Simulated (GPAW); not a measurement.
# Ge (P6_3mc) in GPAW: further runs

Runs on Ge. Level: PBEsol. Tasks: relaxation of cell and atoms.

Program: GPAW 26.7.0. These are calculated values, not measurements. Logs are shortened: lines on timing, memory, paths and dates and some standing lists are left out, and cuts for length are marked. The log counts tension as positive stress, the text compression.

**1. The crystal as given**

It takes space group P6_3mc (No. 186, hexagonal). Conventional cell: a = 4.050 Å, b = 4.050 Å, c = 10.993 Å, α = 90.00°, β = 90.00°, γ = 120.00°. Around Ge (site symmetry 3m) lie 3 Ge at 2.44 Å. Ge (site symmetry 3m) is surrounded by 3 Ge at 2.44 Å.

This isn't the form of Ge at room conditions, which is diamond.

**2. Relaxation of cell and atoms, PBEsol**

Input file run.py:

```python
from ase import Atoms
from ase.filters import FrechetCellFilter
from ase.io import write
from ase.optimize import BFGS
from gpaw import GPAW, PW, setup_paths

setup_paths.insert(0, '.')

atoms = Atoms(['Ge', 'Ge', 'Ge', 'Ge'],
              cell=[[4.0504045371, 0.0, 0.0],
                    [-2.0252022685, 3.5077532247, 0.0],
                    [0.0, 0.0, 10.993359]],
              scaled_positions=[[0.6666666667, 0.3333333333, 0.414848],
                                [0.3333333333, 0.6666666667, 0.914848],
                                [0.0, 0.0, 0.477452],
                                [0.0, 0.0, 0.977452]],
              pbc=True)

calc = GPAW(mode=PW(600),
            xc='PBEsol',
            kpts={'size': (6, 6, 2), 'gamma': True},
            occupations={'name': 'fermi-dirac', 'width': 0.05},
            nbands=18,
            convergence={'density': 1e-05, 'forces': 0.0001},
            maxiter=150,
            txt='gpaw.txt')
atoms.calc = calc
opt = BFGS(FrechetCellFilter(atoms), trajectory='relax.traj', logfile='-')
done = opt.run(fmax=0.02, steps=60)
calc.write('gs.gpw')
write('result.traj', atoms)
print('Converged:', done)
print('Cell:', atoms.cell.cellpar().round(4))
print('Volume:', round(atoms.get_volume(), 4))
print(atoms.get_scaled_positions().round(5))
```

Potentials or basis: PAW data sets generated in the run's folder for this functional, pw.

On the command line:

```
$ gpaw-setup -f PBEsol Ge
$ OMP_NUM_THREADS=1 python run.py
```

gpaw.txt:

```text
__  _  _
 | _ |_)|_||  |
 |__||  | ||/\| - 26.7.0

Input parameters:
  mode=PW(ecut=600.0),
  convergence={'density': 1e-05, 'forces': 0.0001},
  kpts=MonkhorstPack(size=(6, 6, 2), gamma=True),
  maxiter=150,
  nbands=18,
  occupations=Occupations(name='fermi-dirac', width=0.05),
  xc=XC(name='PBEsol')

Diagonalizing LCAO Hamiltonian
Converting LCAO to pw mode

       GeGe

       Ge    Ge

Atoms  # Å, Bohr magnetons
|   | symbol |         x |        y |         z |    initial magnetic moments |
|---|--------|-----------|----------|-----------|-----------------------------|
| 0 |     Ge |  2.025202 | 1.169251 |  4.560573 | ( 0.0000,  0.0000,  0.0000) |
| 1 |     Ge | -0.000000 | 2.338502 | 10.057252 | ( 0.0000,  0.0000,  0.0000) |
| 2 |     Ge |  0.000000 | 0.000000 |  5.248801 | ( 0.0000,  0.0000,  0.0000) |
| 3 |     Ge |  0.000000 | 0.000000 | 10.745481 | ( 0.0000,  0.0000,  0.0000) |

Unit cell  # Å
| periodic |         x |        y |         z |   lengths |     angles |
|----------|-----------|----------|-----------|-----------|------------|
|      yes |  4.050405 | 0.000000 |  0.000000 |  4.050405 |  90.000000 |
|      yes | -2.025202 | 3.507753 |  0.000000 |  4.050405 |  90.000000 |
|      yes |  0.000000 | 0.000000 | 10.993359 | 10.993359 | 120.000000 |
[... 2964 lines left out ...]
No gap
No difference between direct/indirect transitions

Stress tensor  # eV/Ang^3
|         x |         y |         z |
|-----------|-----------|-----------|
|  0.002972 | -0.000000 |  0.000000 |
| -0.000000 |  0.002972 | -0.000000 |
|  0.000000 | -0.000000 |  0.023388 |

Forces  # eV/Ang
|       x |        y |        z |
|---------|----------|----------|
| 0.00000 |  0.00000 |  0.34397 |  # Ge   0
| 0.00000 |  0.00000 |  0.34398 |  # Ge   1
| 0.00000 | -0.00000 | -0.34399 |  # Ge   2
| 0.00000 | -0.00000 | -0.34396 |  # Ge   3

Interpolating wave functions to new cell

       GeGe

       Ge
             Ge

Atoms  # Å, Bohr magnetons
|   | symbol |         x |        y |        z |    initial magnetic moments |
|---|--------|-----------|----------|----------|-----------------------------|
| 0 |     Ge |  1.976946 | 1.141390 | 3.259536 | ( 0.0000,  0.0000,  0.0000) |
| 1 |     Ge | -0.000000 | 2.282780 | 7.405449 | ( 0.0000,  0.0000,  0.0000) |
| 2 |     Ge | -0.000000 | 0.000000 | 4.139007 | ( 0.0000,  0.0000,  0.0000) |
| 3 |     Ge |  0.000000 | 0.000000 | 8.284924 | ( 0.0000,  0.0000,  0.0000) |
[... 395 lines left out ...]
No gap
No difference between direct/indirect transitions

Stress tensor  # eV/Ang^3
|         x |         y |         z |
|-----------|-----------|-----------|
|  0.001043 | -0.000000 |  0.000000 |
| -0.000000 |  0.001043 | -0.000000 |
|  0.000000 | -0.000000 |  0.029203 |

Forces  # eV/Ang
|       x |        y |        z |
|---------|----------|----------|
| 0.00000 |  0.00000 |  0.10073 |  # Ge   0
| 0.00000 |  0.00000 |  0.10073 |  # Ge   1
| 0.00000 | -0.00000 | -0.10075 |  # Ge   2
| 0.00000 |  0.00000 | -0.10072 |  # Ge   3

Interpolating wave functions to new cell

       GeGe

       Ge    Ge

Atoms  # Å, Bohr magnetons
|   | symbol |         x |        y |        z |    initial magnetic moments |
|---|--------|-----------|----------|----------|-----------------------------|
| 0 |     Ge |  1.979343 | 1.142774 | 2.904289 | ( 0.0000,  0.0000,  0.0000) |
| 1 |     Ge | -0.000000 | 2.285549 | 6.655681 | ( 0.0000,  0.0000,  0.0000) |
| 2 |     Ge | -0.000000 | 0.000000 | 3.790147 | ( 0.0000,  0.0000,  0.0000) |
| 3 |     Ge |  0.000000 | 0.000000 | 7.541545 | ( 0.0000,  0.0000,  0.0000) |
[... 182 lines left out ...]
No gap
No difference between direct/indirect transitions

Stress tensor  # eV/Ang^3
|         x |         y |         z |
|-----------|-----------|-----------|
| -0.001432 |  0.000000 |  0.000000 |
|  0.000000 | -0.001432 | -0.000000 |
|  0.000000 | -0.000000 |  0.038095 |

Forces  # eV/Ang
|        x |       y |        z |
|----------|---------|----------|
|  0.00000 | 0.00000 | -0.04269 |  # Ge   0
| -0.00000 | 0.00000 | -0.04270 |  # Ge   1
| -0.00000 | 0.00000 |  0.04268 |  # Ge   2
| -0.00000 | 0.00000 |  0.04271 |  # Ge   3

Interpolating wave functions to new cell

       GeGe

       Ge
             Ge

Atoms  # Å, Bohr magnetons
|   | symbol |         x |        y |        z |    initial magnetic moments |
|---|--------|-----------|----------|----------|-----------------------------|
| 0 |     Ge |  1.982026 | 1.144323 | 2.737905 | ( 0.0000,  0.0000,  0.0000) |
| 1 |     Ge | -0.000000 | 2.288646 | 6.306346 | ( 0.0000,  0.0000,  0.0000) |
| 2 |     Ge | -0.000000 | 0.000000 | 3.630020 | ( 0.0000,  0.0000,  0.0000) |
| 3 |     Ge |  0.000000 | 0.000000 | 7.198468 | ( 0.0000,  0.0000,  0.0000) |
[... 788 lines left out ...]
Energy contributions:
  Kinetic:          38.753291
  Coulomb:         -34.882155
  Zero:             -0.014278
  External:          0.000000
  Xc:              -22.346496
  Entropy:          -0.019978
  Spinorbit:         0.000000
  ----------------------------
  Free energy:     -18.509616
  Extrapolated:    -18.499627

dipole moment: (-13.034504, -22.576409, 
[... cut ...]
0.000000 |
|  0.000000 | -0.000000 |  0.016247 |

Forces  # eV/Ang
|        x |        y |        z |
|----------|----------|----------|
|  0.00000 | -0.00000 | -0.27238 |  # Ge   0
| -0.00000 | -0.00000 | -0.27261 |  # Ge   1
| -0.00000 |  0.00000 |  0.27262 |  # Ge   2
|  0.00000 |  0.00000 |  0.27236 |  # Ge   3

Interpolating wave functions to new cell

       GeGe

       Ge
             Ge

Atoms  # Å, Bohr magnetons
|   | symbol |         x |        y |        z |    initial magnetic moments |
|---|--------|-----------|----------|----------|-----------------------------|
| 0 |     Ge |  2.000305 | 1.154877 | 2.143067 | ( 0.0000,  0.0000,  0.0000) |
| 1 |     Ge | -0.000000 | 2.309754 | 5.310486 | ( 0.0000,  0.0000,  0.0000) |
| 2 |     Ge | -0.000000 | 0.000000 | 3.509161 | ( 0.0000,  0.0000,  0.0000) |
| 3 |     Ge |  0.000000 | 0.000000 | 6.676564 | ( 0.0000,  0.0000,  0.0000) |
[... 204 lines left out ...]
       Ge
             Ge

Atoms  # Å, Bohr magnetons
|   | symbol |         x |        y |        z |    initial magnetic moments |
|---|--------|-----------|----------|----------|-----------------------------|
| 0 |     Ge |  2.001288 | 1.155444 | 2.024371 | ( 0.0000,  0.0000,  0.0000) |
| 1 |     Ge | -0.000000 | 2.310889 | 5.186399 | ( 0.0000,  0.0000,  0.0000) |
| 2 |     Ge | -0.000000 | 0.000000 | 3.618236 | ( 0.0000,  0.0000,  0.0000) |
| 3 |     Ge |  0.000000 | 0.000000 | 6.780238 | ( 0.0000,  0.0000,  0.0000) |

Unit cell  # Å
| periodic |         x |         y |         z |  lengths |     angles |
|----------|-----------|-----------|-----------|----------|------------|
|      yes |  4.002576 | -0.000000 | -0.000000 | 4.002576 |  90.000000 |
|      yes | -2.001288 |  3.466333 | -0.000000 | 4.002576 |  90.000000 |
|      yes | -0.000000 |  0.000000 |  6.323907 | 6.323907 | 120.000000 |

Number of symmetries: 6
Symmetry operations  # r_c * U_cc + t_c -> r_c
|   | kind |            matrix            |
|---|------|------------------------------|
| 0 |  σ   |  1, 1, 0,  0,-1, 0,  0, 0, 1 |
| 1 |  E   |  1, 0, 0,  0, 1, 0,  0, 0, 1 |
| 2 |  C3  |  0, 1, 0, -1,-1, 0,  0, 0, 1 |
| 3 |  σ   |  0,-1, 0, -1, 0, 0,  0, 0, 1 |
| 4 |  σ   | -1, 0, 0,  1, 1, 0,  0, 0, 1 |
| 5 |  C3  | -1,-1, 0,  1, 0, 0,  0, 0, 1 |

BZ-sampling:
  Number of BZ points: 72
  Number of IBZ points: 14
[... 1225 lines left out ...]
Stress tensor  # eV/Ang^3
|         x |         y |         z |
|-----------|-----------|-----------|
| -0.000448 |  0.000000 | -0.000000 |
|  0.000000 | -0.000448 |  0.000000 |
| -0.000000 |  0.000000 |  0.000009 |

Forces  # eV/Ang
|        x |        y |        z |
|----------|----------|----------|
|  0.00000 |  0.00000 |  0.00622 |  # Ge   0
| -0.00000 |  0.00000 |  0.00588 |  # Ge   1
|  0.00000 | -0.00000 | -0.00598 |  # Ge   2
| -0.00000 | -0.00000 | -0.00615 |  # Ge   3

# Writing to gs.gpw (mode='')
```

stdout:

```text
Step          Energy          fmax
BFGS:    0      -17.356883        0.448746
BFGS:    1      -17.363314        0.397831
BFGS:    2      -17.384524        0.082216
BFGS:    3      -17.384875        0.086617
BFGS:    4      -17.385794        0.098287
BFGS:    5      -17.387122        0.116775
[... 22 lines left out ...]
BFGS:   28      -19.074952        0.088135
BFGS:   29      -19.076364        0.008653
Converged: True
Cell: [  3.7897   3.7897   6.2177  90.      90.     120.    ]
Volume: 77.3351
[[0.66667 0.33333 0.32095]
 [0.33333 0.66667 0.82095]
 [0.      0.      0.57132]
 [0.      0.      0.07133]]
```

Wall time 10 min (1 thread of Arm Neoverse V1, shared host); peak memory 0.27 GiB.

Results:

```yaml
Free_energy: -19.0764 eV
Relaxed_volume: 19.33 Å³/atom
Relaxed_cell: a = 3.790 Å, b = 3.790 Å, c = 6.218 Å, α = 90.00°, β = 90.00°, γ = 120.00°
Space_group_after_relaxing_to_0.05_Å: P6_3/mmc (No. 194)
Energy_gained_by_relaxing: 430.3 meV/atom
Ionic_steps: 30
Pressure_after_relaxing: 0.0 GPa
Largest_force_after_relaxing: 0.006 eV/Å
Band_gap_on_the_k_mesh: none (metal or under the smearing width)
```

Forces on the atoms (eV/Å):
```
Ge   0.000  0.000  0.006
Ge   0.000  0.000  0.006
Ge   0.000  0.000 -0.006
Ge   0.000  0.000 -0.006
```

Step by step:
```tsv
step	energy change (eV)	largest force (eV/Å)	pressure (GPa)	volume (Å³)
1	0.0000	0.1212	-1.43	156.19
2	-0.0064	0.0988	-1.28	155.61
3	-0.0277	0.0637	-0.09	151.30
4	-0.0280	0.0514	-0.15	151.44
5	-0.0289	0.0214	-0.25	151.42
6	-0.0303	0.0219	-0.30	150.87
7	-0.0317	0.0608	-0.24	149.71
8	-0.0328	0.0778	-0.11	148.33
9	-0.0341	0.0793	0.05	146.82
10	-0.0368	0.0743	0.30	144.05
11	-0.0462	0.0530	0.92	136.09
12	-0.0591	0.0014	1.62	127.72
13	-0.1147	0.2522	-0.61	123.33
14	-0.1813	0.3440	-1.57	118.00
15	-0.3009	0.2225	-1.66	112.26
16	-0.4389	0.1008	-1.67	106.85
17	-0.5977	0.0427	-1.88	101.82
18	-0.8134	0.1535	-2.01	97.12
19	-1.0097	0.1557	-1.91	92.73
20	-1.1229	0.2200	-1.16	88.45
21	-1.1487	0.3313	-0.11	84.97
22	-1.1652	0.3213	-0.84	85.73
23	-1.2511	0.2726	-4.06	87.42
24	-1.3989	0.2564	-6.18	87.80
25	-1.4477	0.0111	-6.73	87.74
26	-1.4880	0.0095	-6.18	86.68
27	-1.6881	0.0636	0.77	77.14
28	-1.7118	0.0423	0.14	77.50
29	-1.7198	0.0485	-0.24	77.60
30	-1.7214	0.0062	0.05	77.34
```

Final structure:
```
Ge
1.0
     3.78974    0.00000    0.00000
    -1.89487    3.28201    0.00000
     0.00000    0.00000    6.21768
Ge
4
Direct
  0.66667 0.33333 0.32095
  0.33333 0.66667 0.82095
  0.00000 0.00000 0.57132
  0.00000 0.00000 0.07133
```

Caveat: the real-space grid changes only in steps as the cell moves; the volume moved by over 15 % at a fixed basis, so the end points are rough.

**3. Relaxation of cell and atoms, PBEsol, target pressure 2 GPa, at which the enthalpy is minimised**

Edit run.py of step 2 so:

```diff
@@ -4,2 +4,3 @@
 from ase.optimize import BFGS
+from ase.units import GPa
 from gpaw import GPAW, PW, setup_paths
@@ -27,3 +28,3 @@
 atoms.calc = calc
-opt = BFGS(FrechetCellFilter(atoms), trajectory='relax.traj', logfile='-')
+opt = BFGS(FrechetCellFilter(atoms, scalar_pressure=2 * GPa), trajectory='relax.traj', logfile='-')
 done = opt.run(fmax=0.02, steps=60)
```

Potentials or basis: PAW data sets generated in the run's folder for this functional, pw.

On the command line:

```
$ gpaw-setup -f PBEsol Ge
$ OMP_NUM_THREADS=1 python run.py
```

gpaw.txt:

```text
__  _  _
 | _ |_)|_||  |
 |__||  | ||/\| - 26.7.0

Input parameters:
  mode=PW(ecut=600.0),
  convergence={'density': 1e-05, 'forces': 0.0001},
  kpts=MonkhorstPack(size=(6, 6, 2), gamma=True),
  maxiter=150,
  nbands=18,
  occupations=Occupations(name='fermi-dirac', width=0.05),
  xc=XC(name='PBEsol')

Diagonalizing LCAO Hamiltonian
Converting LCAO to pw mode

       GeGe

       Ge    Ge

Atoms  # Å, Bohr magnetons
|   | symbol |         x |        y |         z |    initial magnetic moments |
|---|--------|-----------|----------|-----------|-----------------------------|
| 0 |     Ge |  2.025202 | 1.169251 |  4.560573 | ( 0.0000,  0.0000,  0.0000) |
| 1 |     Ge | -0.000000 | 2.338502 | 10.057252 | ( 0.0000,  0.0000,  0.0000) |
| 2 |     Ge |  0.000000 | 0.000000 |  5.248801 | ( 0.0000,  0.0000,  0.0000) |
| 3 |     Ge |  0.000000 | 0.000000 | 10.745481 | ( 0.0000,  0.0000,  0.0000) |

Unit cell  # Å
| periodic |         x |        y |         z |   lengths |     angles |
|----------|-----------|----------|-----------|-----------|------------|
|      yes |  4.050405 | 0.000000 |  0.000000 |  4.050405 |  90.000000 |
|      yes | -2.025202 | 3.507753 |  0.000000 |  4.050405 |  90.000000 |
|      yes |  0.000000 | 0.000000 | 10.993359 | 10.993359 | 120.000000 |

Number of symmetries: 6
Symmetry operations  # r_c * U_cc + t_c -> r_c
|   | kind |            matrix            |
|---|------|------------------------------|
| 0 |  σ   |  1, 1, 0,  0,-1, 0,  0, 0, 1 |
| 1 |  E   |  1, 0, 0,  0, 1, 0,  0, 0, 1 |
| 2 |  C3  |  0, 1, 0, -1,-1, 0,  0, 0, 1 |
| 3 |  σ   |  0,-1, 0, -1, 0, 0,  0, 0, 1 |
[... 4241 lines left out ...]

Atoms  # Å, Bohr magnetons
|   | symbol |         x |         y |        z |    initial magnetic moments |
|---|--------|-----------|-----------|----------|-----------------------------|
| 0 |     Ge |  1.895101 |  1.094137 | 2.204755 | ( 0.0000,  0.0000,  0.0000) |
| 1 |     Ge | -0.000000 |  2.188275 | 5.373202 | ( 0.0000,  0.0000,  0.0000) |
| 2 |     Ge |  0.000000 | -0.000000 | 3.449647 | ( 0.0000,  0.0000,  0.0000) |
| 3 |     Ge |  0.000000 | -0.000000 | 6.618091 | ( 0.0000,  0.0000,  0.0000) |
[... 162 lines left out ...]
| band index |      eig [eV] | occ [0-2] |
|------------|---------------|-----------|
|          0 |        -5.977 |     2.000 |
|          1 |        -3.292 |     2.000 |
|          2 |        -1.130 |     2.000 |
|          3 |         6.195 |     2.000 |
|          4 |         6.718 |     2.000 |
|          5 |         6.718 |     2.000 |
|          6 |         7.868 |     0.000 |
|          7 |         8.045 |     0.000 |
|          8 |         8.045 |     0.000 |
|          9 |         9.420 |     0.000 |
|         10 |        10.216 |     0.000 |
|         11 |        10.216 |     0.000 |
|         12 |        11.685 |     0.000 |
|         13 
[... cut ...]
.280 |     0.000 |

No gap
No difference between direct/indirect transitions

Stress tensor  # eV/Ang^3
|         x |         y |         z |
|-----------|-----------|-----------|
| -0.046517 |  0.000000 |  0.000000 |
|  0.000000 | -0.046517 | -0.000000 |
|  0.000000 | -0.000000 | -0.009512 |
[... 633 lines left out ...]
Stress tensor  # eV/Ang^3
|         x |         y |         z |
|-----------|-----------|-----------|
| -0.023061 |  0.000000 |  0.000000 |
|  0.000000 | -0.023061 | -0.000000 |
|  0.000000 | -0.000000 |  0.000991 |

Forces  # eV/Ang
|        x |       y |        z |
|----------|---------|----------|
| -0.00000 | 0.00000 |  0.00057 |  # Ge   0
|  0.00000 | 0.00000 |  0.00059 |  # Ge   1
| -0.00000 | 0.00000 | -0.00059 |  # Ge   2
|  0.00000 | 0.00000 | -0.00057 |  # Ge   3

Interpolating wave functions to new cell
[... 840 lines left out ...]
Forces  # eV/Ang
|        x |        y |        z |
|----------|----------|----------|
| -0.00000 | -0.00000 |  0.01381 |  # Ge   0
|  0.00000 |  0.00000 |  0.01386 |  # Ge   1
| -0.00000 |  0.00000 | -0.01391 |  # Ge   2
|  0.00000 |  0.00000 | -0.01375 |  # Ge   3

# Writing to gs.gpw (mode='')
```

stdout:

```text
Step          Energy          fmax
BFGS:    0      -15.407140        0.936182
BFGS:    1      -15.436985        0.828032
BFGS:    2      -15.551266        0.482442
BFGS:    3      -15.559145        0.501602
BFGS:    4      -15.580498        0.541853
BFGS:    5      -15.638145        0.651537
[... 22 lines left out ...]
BFGS:   28      -18.121503        0.034529
BFGS:   29      -18.121844        0.007815
Converged: True
Cell: [  3.7571   3.7571   6.1769  90.      90.     120.    ]
Volume: 75.5095
[[0.66667 0.33333 0.32078]
 [0.33333 0.66667 0.82078]
 [0.      0.      0.57152]
 [0.      0.      0.07152]]
```

Run time: 9.2 min. Hardware: 1 thread of Arm Neoverse V1, shared host; peak memory 0.29 GiB.

Results:

```
Free energy                                            : -19.0644 eV
Relaxed volume                                         : 18.88 Å³/atom
Relaxed cell                                           : a = 3.757 Å, b = 3.757 Å, c = 6.177 Å, α = 90.00°, β = 90.00°, γ = 120.00°
Space group after relaxing (to 0.05 Å)                 : P6_3/mmc (No. 194)
Energy change on relaxing (the enthalpy is what falls) : -427.5 meV/atom
Ionic steps                                            : 30
Pressure after relaxing                                : 2.0 GPa
Largest force after relaxing                           : 0.014 eV/Å
Band gap on the k mesh                                 : none (metal or under the smearing width)
```

Forces on the atoms (eV/Å):
```
Ge   0.000  0.000  0.014
Ge   0.000  0.000  0.014
Ge   0.000  0.000 -0.014
Ge   0.000  0.000 -0.014
```

Step by step:
| step | energy change (eV) | largest force (eV/Å) | pressure (GPa) | volume (Å³) |
| --- | --- | --- | --- | --- |
| 1 | 0.0000 | 0.1212 | -1.43 | 156.19 |
| 2 | -0.0125 | 0.0857 | -1.14 | 154.80 |
| 3 | 0.0217 | 0.2428 | 2.07 | 142.90 |
| 4 | 0.0030 | 0.1934 | 1.65 | 143.76 |
| 5 | -0.0207 | 0.0949 | 1.07 | 143.95 |
| 6 | -0.0446 | 0.1366 | 0.14 | 141.27 |
| 7 | -0.0519 | 0.3147 | -0.64 | 134.75 |
| 8 | -0.0771 | 0.3598 | -1.31 | 128.15 |
| 9 | -0.1319 | 0.4066 | -1.77 | 121.50 |
| 10 | -0.2205 | 0.3875 | -2.08 | 115.03 |
| 11 | -0.3489 | 0.2755 | -2.25 | 108.83 |
| 12 | -0.5064 | 0.0826 | -2.25 | 102.97 |
| 13 | -0.7200 | 0.0162 | -2.15 | 97.47 |
| 14 | -0.9341 | 0.0345 | -1.73 | 92.44 |
| 15 | -1.1017 | 0.1653 | -0.97 | 87.77 |
| 16 | -1.2088 | 0.5514 | 0.76 | 83.25 |
| 17 | -1.1786 | 0.6301 | 3.69 | 78.92 |
| 18 | -1.2233 | 0.6126 | 2.43 | 80.50 |
| 19 | -1.2361 | 0.6028 | 2.20 | 80.71 |
| 20 | -1.2977 | 0.5594 | 1.53 | 80.67 |
| 21 | -1.4312 | 0.7025 | 1.25 | 78.84 |
| 22 | -1.5598 | 0.4153 | 1.77 | 75.66 |
| 23 | -1.3934 | 0.5640 | 5.48 | 72.69 |
| 24 | -1.5763 | 0.2270 | 2.20 | 75.05 |
| 25 | -1.5803 | 0.1799 | 2.27 | 74.96 |
| 26 | -1.6012 | 0.0006 | 2.41 | 74.80 |
| 27 | -1.6465 | 0.0844 | 2.34 | 74.93 |
| 28 | -1.6965 | 0.0364 | 2.21 | 75.61 |
| 29 | -1.7092 | 0.0255 | 2.03 | 75.46 |
| 30 | -1.7101 | 0.0139 | 2.00 | 75.51 |

Final structure:
```yaml
crystal:
  lattice:
    - [3.75708, 0.00000, 0.00000]
    - [-1.87854, 3.25372, 0.00000]
    - [0.00000, 0.00000, 6.17690]
  atoms:
    - { symbol: Ge, position: [0.66667, 0.33333, 0.32078] }
    - { symbol: Ge, position: [0.33333, 0.66667, 0.82078] }
    - { symbol: Ge, position: [0.00000, 0.00000, 0.57152] }
    - { symbol: Ge, position: [0.00000, 0.00000, 0.07152] }
```

Caveat: the real-space grid changes only in steps as the cell moves; the volume moved by over 15 % at a fixed basis, so the end points are rough.
